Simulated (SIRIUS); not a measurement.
# SnP (Fm-3m) in SIRIUS: equation of state, part 3 of 4

SIRIUS 7.12.0.

### 5 Equation of state, PBE, 21.90 Å³/atom (volume scaled by 1.02)

The input, sirius.json:

```json
{
  "control": {
    "processing_unit": "cpu",
    "std_evp_solver_name": "lapack",
    "gen_evp_solver_name": "lapack",
    "verbosity": 2,
    "print_forces": false,
    "ortho_rf": true,
    "use_second_variation": true,
    "rmt_max": 3.0,
    "num_bands_to_print": 24,
    "save_wf": true
  },
  "parameters": {
    "electronic_structure_method": "full_potential_lapwlo",
    "xc_functionals": ["XC_GGA_X_PBE", "XC_GGA_C_PBE"],
    "core_relativity": "dirac",
    "valence_relativity": "iora",
    "num_fv_states": 25,
    "smearing": "fermi_dirac",
    "smearing_width": 0.0018374661,
    "pw_cutoff": 20,
    "gk_cutoff": 3.41,
    "lmax_apw": 10,
    "lmax_rho": 8,
    "lmax_pot": 8,
    "num_mag_dims": 0,
    "auto_rmt": 0,
    "ngridk": [8, 8, 8],
    "shiftk": [0, 0, 0],
    "num_dft_iter": 80,
    "energy_tol": 1e-07,
    "density_tol": 1e-05,
    "use_symmetry": true
  },
  "settings": {"tol_ne": 1e-10},
  "iterative_solver": {"type": "exact"},
  "mixer": {"type": "anderson", "beta": 0.5, "max_history": 8},
  "unit_cell": {
    "lattice_vectors": [[0.0, 5.2869681971, 5.2869681971], [5.2869681971, 0.0, 5.2869681971], [5.2869681971, 5.2869681971, 0.0]],
    "atom_types": ["P", "Sn"],
    "atom_files": {"P": "P.json", "Sn": "Sn.json"},
    "atoms": {"P": [[0.0, 0.0, 0.0]], "Sn": [[0.5, 0.5, 0.5]]}
  }
}
```

The input, P.json:

```json
{
  "name": "phosphorus",
  "symbol": "P",
  "number": 15,
  "mass": 30.973762,
  "rmin": 1e-06,
  "rmt": 2.29,
  "nrmt": 800,
  "rinf": 15.16,
  "core": "1s",
  "valence": [
    {"basis": [{"enu": 0.02, "dme": 0, "n": 0, "auto": 0}, {"enu": 0.02, "dme": 1, "n": 0, "auto": 0}]},
    {"l": 0, "n": 1, "basis": [{"enu": 0.0155, "dme": 0, "n": 0, "auto": 0}]},
    {"l": 1, "n": 2, "basis": [{"enu": 0.12, "dme": 0, "n": 0, "auto": 0}]},
    {"l": 2, "n": 3, "basis": [{"enu": 0.12, "dme": 0, "n": 0, "auto": 0}]},
    {"l": 3, "n": 4, "basis": [{"enu": 0.12, "dme": 0, "n": 0, "auto": 0}]}
  ],
  "lo": [
    {
      "l": 0,
      "basis": [{"enu": 0.0155, "dme": 0, "n": 0, "auto": 0}, {"enu": 0.0155, "dme": 1, "n": 0, "auto": 0}]
    },
    {
      "l": 0,
      "basis": [{"enu": 0.0155, "dme": 1, "n": 0, "auto": 0}, {"enu": 0.0155, "dme": 2, "n": 0, "auto": 0}]
    },
    {
      "l": 0,
      "basis": [{"enu": -6.0306, "dme": 0, "n": 2, "auto": 1}, {"enu": -6.0306, "dme": 1, "n": 2, "auto": 1}]
    },
    {
      "l": 0,
      "basis": [{"enu": 0.0155, "dme": 0, "n": 0, "auto": 0}, {"enu": 2.3038, "dme": 0, "n": 0, "auto": 0}]
    },
    {"l": 1, "basis": [{"enu": 0.12, "dme": 0, "n": 0, "auto": 0}, {"enu": 0.12, "dme": 1, "n": 0, "auto": 0}]},
    {
      "l": 1,
      "basis": [{"enu": -4.2488, "dme": 0, "n": 2, "auto": 1}, {"enu": -4.2488, "dme": 1, "n": 2, "auto": 1}]
    },
    {
      "l": 1,
      "basis": [{"enu": -4.2488, "dme": 1, "n": 2, "auto": 1}, {"enu": 0.12, "dme": 0, "n": 0, "auto": 0}]
    },
    {"l": 1, "basis": [{"enu": 0.12, "dme": 0, "n": 0, "auto": 0}, {"enu": 3.6287, "dme": 0, "n": 0, "auto": 0}]},
    {"l": 2, "basis": [{"enu": 0.12, "dme": 0, "n": 0, "auto": 0}, {"enu": 0.12, "dme": 1, "n": 0, "auto": 0}]},
    {"l": 2, "basis": [{"enu": 0.12, "dme": 1, "n": 0, "auto": 0}, {"enu": 0.12, "dme": 2, "n": 0, "auto": 0}]},
    {"l": 2, "basis": [{"enu": 0.12, "dme": 0, "n": 0, "auto": 0}, {"enu": 3.0948, "dme": 0, "n": 0, "auto": 0}]},
    {"l": 3, "basis": [{"enu": 0.12, "dme": 0, "n": 0, "auto": 0}, {"enu": 0.12, "dme": 1, "n": 0, "auto": 0}]}
  ],
  "free_atom": [... radial grid and density of the free atom, the start of the SCF ...]
}
```

The input, Sn.json:

```json
{
  "name": "tin",
  "symbol": "Sn",
  "number": 50,
  "mass": 118.71,
  "rmin": 1e-06,
  "rmt": 2.54,
  "nrmt": 800,
  "rinf": 17.22,
  "core": "1s2s2p3s3p3d",
  "valence": [
    {"basis": [{"enu": 0.02, "dme": 0, "n": 0, "auto": 0}, {"enu": 0.02, "dme": 1, "n": 0, "auto": 0}]},
    {"l": 0, "n": 1, "basis": [{"enu": 0.043, "dme": 0, "n": 0, "auto": 0}]},
    {"l": 1, "n": 2, "basis": [{"enu": 0.12, "dme": 0, "n": 0, "auto": 0}]},
    {"l": 2, "n": 3, "basis": [{"enu": 0.12, "dme": 0, "n": 0, "auto": 0}]},
    {"l": 3, "n": 4, "basis": [{"enu": 0.12, "dme": 0, "n": 0, "auto": 0}]}
  ],
  "lo": [
    {"l": 0, "basis": [{"enu": 0.043, "dme": 0, "n": 0, "auto": 0}, {"enu": 0.043, "dme": 1, "n": 0, "auto": 0}]},
    {
      "l": 0,
      "basis": [{"enu": -4.6345, "dme": 0, "n": 4, "auto": 1}, {"enu": -4.6345, "dme": 1, "n": 4, "auto": 1}]
    },
    {
      "l": 0,
      "basis": [{"enu": -4.6345, "dme": 1, "n": 4, "auto": 1}, {"enu": 0.043, "dme": 0, "n": 0, "auto": 0}]
    },
    {"l": 0, "basis": [{"enu": 0.043, "dme": 0, "n": 0, "auto": 0}, {"enu": 2.523, "dme": 0, "n": 0, "auto": 0}]},
    {"l": 1, "basis": [{"enu": 0.12, "dme": 0, "n": 0, "auto": 0}, {"enu": 0.12, "dme": 1, "n": 0, "auto": 0}]},
    {
      "l": 1,
      "basis": [{"enu": -3.0243, "dme": 0, "n": 4, "auto": 1}, {"enu": -3.0243, "dme": 1, "n": 4, "auto": 1}]
    },
    {
      "l": 1,
      "basis": [{"enu": -3.0243, "dme": 1, "n": 4, "auto": 1}, {"enu": 0.12, "dme": 0, "n": 0, "auto": 0}]
    },
    {"l": 1, "basis": [{"enu": 0.12, "dme": 0, "n": 0, "auto": 0}, {"enu": 2.972, "dme": 0, "n": 0, "auto": 0}]},
    {"l": 2, "basis": [{"enu": 0.12, "dme": 0, "n": 0, "auto": 0}, {"enu": 0.12, "dme": 1, "n": 0, "auto": 0}]},
    {
      "l": 2,
      "basis": [{"enu": -0.6916, "dme": 0, "n": 4, "auto": 1}, {"enu": -0.6916, "dme": 1, "n": 4, "auto": 1}]
    },
    {
      "l": 2,
      "basis": [{"enu": -0.6916, "dme": 1, "n": 4, "auto": 1}, {"enu": 0.12, "dme": 0, "n": 0, "auto": 0}]
    },
    {"l": 2, "basis": [{"enu": 0.12, "dme": 0, "n": 0, "auto": 0}, {"enu": 3.344, "dme": 0, "n": 0, "auto": 0}]},
    {"l": 3, "basis": [{"enu": 0.12, "dme": 0, "n": 0, "auto": 0}, {"enu": 0.12, "dme": 1, "n": 0, "auto": 0}]},
    {"l": 3, "basis": [{"enu": 0.12, "dme": 0, "n": 0, "auto": 0}, {"enu": 2.817, "dme": 0, "n": 0, "auto": 0}]}
  ],
  "free_atom": [... radial grid and density of the free atom, the start of the SCF ...]
}
```

The input, sirius_start.json:

```json
{
  "control": {
    "processing_unit": "cpu",
    "std_evp_solver_name": "lapack",
    "gen_evp_solver_name": "lapack",
    "verbosity": 1,
    "print_forces": false,
    "ortho_rf": true,
    "use_second_variation": true,
    "rmt_max": 3.0,
    "num_bands_to_print": 24,
    "save_wf": false
  },
  "parameters": {
    "electronic_structure_method": "full_potential_lapwlo",
    "xc_functionals": ["XC_LDA_X", "XC_LDA_C_PW"],
    "core_relativity": "dirac",
    "valence_relativity": "iora",
    "num_fv_states": 25,
    "smearing": "fermi_dirac",
    "smearing_width": 0.0055123983,
    "pw_cutoff": 20,
    "gk_cutoff": 2.72,
    "lmax_apw": 10,
    "lmax_rho": 8,
    "lmax_pot": 8,
    "num_mag_dims": 0,
    "auto_rmt": 0,
    "ngridk": [3, 3, 3],
    "shiftk": [0, 0, 0],
    "num_dft_iter": 30,
    "energy_tol": 0.01,
    "density_tol": 0.05,
    "use_symmetry": true
  },
  "settings": {"tol_ne": 1e-10},
  "iterative_solver": {"type": "exact"},
  "mixer": {"type": "anderson", "beta": 0.5, "max_history": 8},
  "unit_cell": {
    "lattice_vectors": [[0.0, 5.2869681971, 5.2869681971], [5.2869681971, 0.0, 5.2869681971], [5.2869681971, 5.2869681971, 0.0]],
    "atom_types": ["P", "Sn"],
    "atom_files": {"P": "P.json", "Sn": "Sn.json"},
    "atoms": {"P": [[0.0, 0.0, 0.0]], "Sn": [[0.5, 0.5, 0.5]]}
  }
}
```

Command:

```sh
OMP_NUM_THREADS=1 sirius.scf --input=sirius_start.json --output=start.json
OMP_NUM_THREADS=1 sirius.scf --input=sirius.json --output=output.json --task=1
```

Run time: 39 s. Hardware: 1 thread of Arm Neoverse V2, shared host; peak memory 0.43 GiB.

It converged, with:

```
Free energy                                       : -177450.5049 eV
Band gap on the k mesh                            : none (metal or under the smearing width)
All electrons inside the program's atomic spheres : Sn 47.92; P 13.52 (radii P 2.29, Sn 2.54 bohr)
```

### 6 Equation of state, PBE, 22.33 Å³/atom (volume scaled by 1.04)

sirius.json: that of step 5 with these lines changed.

```diff
@@ -39,3 +39,3 @@
   "unit_cell": {
-    "lattice_vectors": [[0.0, 5.2869681971, 5.2869681971], [5.2869681971, 0.0, 5.2869681971], [5.2869681971, 5.2869681971, 0.0]],
+    "lattice_vectors": [[0.0, 5.3213001214, 5.3213001214], [5.3213001214, 0.0, 5.3213001214], [5.3213001214, 5.3213001214, 0.0]],
     "atom_types": ["P", "Sn"],
```

The input, P.json:

```json
{
  "name": "phosphorus",
  "symbol": "P",
  "number": 15,
  "mass": 30.973762,
  "rmin": 1e-06,
  "rmt": 2.29,
  "nrmt": 800,
  "rinf": 15.16,
  "core": "1s",
  "valence": [
    {"basis": [{"enu": 0.01, "dme": 0, "n": 0, "auto": 0}, {"enu": 0.01, "dme": 1, "n": 0, "auto": 0}]},
    {"l": 0, "n": 1, "basis": [{"enu": 0.0055, "dme": 0, "n": 0, "auto": 0}]},
    {"l": 1, "n": 2, "basis": [{"enu": 0.11, "dme": 0, "n": 0, "auto": 0}]},
    {"l": 2, "n": 3, "basis": [{"enu": 0.11, "dme": 0, "n": 0, "auto": 0}]},
    {"l": 3, "n": 4, "basis": [{"enu": 0.11, "dme": 0, "n": 0, "auto": 0}]}
  ],
  "lo": [
    {
      "l": 0,
      "basis": [{"enu": 0.0055, "dme": 0, "n": 0, "auto": 0}, {"enu": 0.0055, "dme": 1, "n": 0, "auto": 0}]
    },
    {
      "l": 0,
      "basis": [{"enu": 0.0055, "dme": 1, "n": 0, "auto": 0}, {"enu": 0.0055, "dme": 2, "n": 0, "auto": 0}]
    },
    {
      "l": 0,
      "basis": [{"enu": -6.0406, "dme": 0, "n": 2, "auto": 1}, {"enu": -6.0406, "dme": 1, "n": 2, "auto": 1}]
    },
    {
      "l": 0,
      "basis": [{"enu": 0.0055, "dme": 0, "n": 0, "auto": 0}, {"enu": 2.2938, "dme": 0, "n": 0, "auto": 0}]
    },
    {"l": 1, "basis": [{"enu": 0.11, "dme": 0, "n": 0, "auto": 0}, {"enu": 0.11, "dme": 1, "n": 0, "auto": 0}]},
    {
      "l": 1,
      "basis": [{"enu": -4.2588, "dme": 0, "n": 2, "auto": 1}, {"enu": -4.2588, "dme": 1, "n": 2, "auto": 1}]
    },
    {
      "l": 1,
      "basis": [{"enu": -4.2588, "dme": 1, "n": 2, "auto": 1}, {"enu": 0.11, "dme": 0, "n": 0, "auto": 0}]
    },
    {"l": 1, "basis": [{"enu": 0.11, "dme": 0, "n": 0, "auto": 0}, {"enu": 3.6187, "dme": 0, "n": 0, "auto": 0}]},
    {"l": 2, "basis": [{"enu": 0.11, "dme": 0, "n": 0, "auto": 0}, {"enu": 0.11, "dme": 1, "n": 0, "auto": 0}]},
    {"l": 2, "basis": [{"enu": 0.11, "dme": 1, "n": 0, "auto": 0}, {"enu": 0.11, "dme": 2, "n": 0, "auto": 0}]},
    {"l": 2, "basis": [{"enu": 0.11, "dme": 0, "n": 0, "auto": 0}, {"enu": 3.0848, "dme": 0, "n": 0, "auto": 0}]},
    {"l": 3, "basis": [{"enu": 0.11, "dme": 0, "n": 0, "auto": 0}, {"enu": 0.11, "dme": 1, "n": 0, "auto": 0}]}
  ],
  "free_atom": [... radial grid and density of the free atom, the start of the SCF ...]
}
```

The input, Sn.json:

```json
{
  "name": "tin",
  "symbol": "Sn",
  "number": 50,
  "mass": 118.71,
  "rmin": 1e-06,
  "rmt": 2.54,
  "nrmt": 800,
  "rinf": 17.22,
  "core": "1s2s2p3s3p3d",
  "valence": [
    {"basis": [{"enu": 0.01, "dme": 0, "n": 0, "auto": 0}, {"enu": 0.01, "dme": 1, "n": 0, "auto": 0}]},
    {"l": 0, "n": 1, "basis": [{"enu": 0.033, "dme": 0, "n": 0, "auto": 0}]},
    {"l": 1, "n": 2, "basis": [{"enu": 0.11, "dme": 0, "n": 0, "auto": 0}]},
    {"l": 2, "n": 3, "basis": [{"enu": 0.11, "dme": 0, "n": 0, "auto": 0}]},
    {"l": 3, "n": 4, "basis": [{"enu": 0.11, "dme": 0, "n": 0, "auto": 0}]}
  ],
  "lo": [
    {"l": 0, "basis": [{"enu": 0.033, "dme": 0, "n": 0, "auto": 0}, {"enu": 0.033, "dme": 1, "n": 0, "auto": 0}]},
    {
      "l": 0,
      "basis": [{"enu": -4.6445, "dme": 0, "n": 4, "auto": 1}, {"enu": -4.6445, "dme": 1, "n": 4, "auto": 1}]
    },
    {
      "l": 0,
      "basis": [{"enu": -4.6445, "dme": 1, "n": 4, "auto": 1}, {"enu": 0.033, "dme": 0, "n": 0, "auto": 0}]
    },
    {"l": 0, "basis": [{"enu": 0.033, "dme": 0, "n": 0, "auto": 0}, {"enu": 2.513, "dme": 0, "n": 0, "auto": 0}]},
    {"l": 1, "basis": [{"enu": 0.11, "dme": 0, "n": 0, "auto": 0}, {"enu": 0.11, "dme": 1, "n": 0, "auto": 0}]},
    {
      "l": 1,
      "basis": [{"enu": -3.0343, "dme": 0, "n": 4, "auto": 1}, {"enu": -3.0343, "dme": 1, "n": 4, "auto": 1}]
    },
    {
      "l": 1,
      "basis": [{"enu": -3.0343, "dme": 1, "n": 4, "auto": 1}, {"enu": 0.11, "dme": 0, "n": 0, "auto": 0}]
    },
    {"l": 1, "basis": [{"enu": 0.11, "dme": 0, "n": 0, "auto": 0}, {"enu": 2.962, "dme": 0, "n": 0, "auto": 0}]},
    {"l": 2, "basis": [{"enu": 0.11, "dme": 0, "n": 0, "auto": 0}, {"enu": 0.11, "dme": 1, "n": 0, "auto": 0}]},
    {
      "l": 2,
      "basis": [{"enu": -0.7016, "dme": 0, "n": 4, "auto": 1}, {"enu": -0.7016, "dme": 1, "n": 4, "auto": 1}]
    },
    {
      "l": 2,
      "basis": [{"enu": -0.7016, "dme": 1, "n": 4, "auto": 1}, {"enu": 0.11, "dme": 0, "n": 0, "auto": 0}]
    },
    {"l": 2, "basis": [{"enu": 0.11, "dme": 0, "n": 0, "auto": 0}, {"enu": 3.334, "dme": 0, "n": 0, "auto": 0}]},
    {"l": 3, "basis": [{"enu": 0.11, "dme": 0, "n": 0, "auto": 0}, {"enu": 0.11, "dme": 1, "n": 0, "auto": 0}]},
    {"l": 3, "basis": [{"enu": 0.11, "dme": 0, "n": 0, "auto": 0}, {"enu": 2.807, "dme": 0, "n": 0, "auto": 0}]}
  ],
  "free_atom": [... radial grid and density of the free atom, the start of the SCF ...]
}
```

sirius_start.json: that of step 5 with these lines changed.

```diff
@@ -39,3 +39,3 @@
   "unit_cell": {
-    "lattice_vectors": [[0.0, 5.2869681971, 5.2869681971], [5.2869681971, 0.0, 5.2869681971], [5.2869681971, 5.2869681971, 0.0]],
+    "lattice_vectors": [[0.0, 5.3213001214, 5.3213001214], [5.3213001214, 0.0, 5.3213001214], [5.3213001214, 5.3213001214, 0.0]],
     "atom_types": ["P", "Sn"],
```

Potentials or basis: all-electron FP-LAPW, apw+lo standard.

Command:

```sh
OMP_NUM_THREADS=1 sirius.scf --input=sirius_start.json --output=start.json
OMP_NUM_THREADS=1 sirius.scf --input=sirius.json --output=output.json --task=1
```

Wall time 39 s (1 thread of Arm Neoverse V2, shared host); peak memory 0.43 GiB.

The run converged. Its results:

```yaml
Free_energy: -177450.5003 eV
Band_gap_on_the_k_mesh: none (metal or under the smearing width)
All_electrons_inside_the_program's_atomic_spheres: Sn 47.91; P 13.50 (radii P 2.29, Sn 2.54 bohr)
```

(Continued in part 4 of 4.)
